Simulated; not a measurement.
Space group Fd-3m:1 (No. 227). a = 9.005 Å, b = 9.005 Å, c = 9.005 Å, α = 90.00°, β = 90.00°, γ = 90.00°
```json
{"atom": "Hf", "site": "16c", "symmetry": ".-3m", "x": "0.8750", "y": "0.8750", "z": "0.1250"}
{"atom": "Hf", "site": "8b", "symmetry": "-43m", "x": "0.2500", "y": "0.7500", "z": "0.2500"}
{"atom": "N", "site": "32e", "symmetry": ".3m", "x": "0.1327", "y": "0.1327", "z": "0.3673"}
```

Equation of state of this Hf3N4 structure (not necessarily the ground state), with shape and atoms relaxed at each volume where symmetry leaves them free. Computed with DFT PBEsol, scalar-relativistic, plane waves, PAW.

Cutoff 420 eV; k points 6×6×6 on the computed 14-atom cell (Γ-centred); Gaussian smearing, width 0.02 eV; no spin polarisation.

```tsv
V (Å³/atom)	E − E(largest V) (meV/atom)	P (GPa)	gap on mesh (eV)
11.473	85.53	37.48	0.44
11.865	8.55	25.87	0.55
12.256	-42.18	15.91	0.63
12.647	-70.27	7.34	0.71
13.038	-79.01	-0.02	0.78
13.429	-71.01	-6.35	0.83
13.820	-48.66	-11.80	0.88
14.342	0.00	-17.90	0.94
```

**Question.** Fit a third-order Birch–Murnaghan equation to E(V).

**Answer.** V0 = 13.04 Å³/atom, B0 = 227 GPa, B0' = 4.0.

Spin-orbit coupling is left out, which matters for the bands of heavy elements.

The gaps are read on the mesh, which can miss the band edges, so they can be too wide.

Cost: 8 runs of about 4.1 core-minutes in all, on Oxide Virtual Turin-like Processor (Zen 5) (shared hosts).